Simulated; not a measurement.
Take a crystal in which Zr has been replaced by Ti on all its sites, with the cell rescaled by a rough guess (in some cases also distorted within its space group) and nothing relaxed:

```yaml
crystal:
  lattice:
    - [-1.66477, 1.66477, 1.66477]
    - [1.66477, -1.66477, 1.66477]
    - [1.66477, 1.66477, -1.66477]
  atoms:
    - { symbol: Ti, position: [0.00000, 0.00000, 0.00000] }
```

Method: DFT PBE, scalar-relativistic, plane waves, PAW.

Cutoff 420 eV; k points 18×18×18 on the computed 1-atom cell (Γ-centred); Gaussian smearing, width 0.10 eV; no spin polarisation.

(1) What pressure does the cell carry?

(2) Is it a metal on this mesh?

Results:

(1) The pressure is -6.4 GPa (positive in compression), so the cell would contract.

(2) Yes, a band crosses the Fermi level.

This bcc form isn't the element's structure at ambient conditions.

Time and hardware: the PBE single point behind this took 1.9 s of wall time on one thread (processor not recorded). The program was a development build.
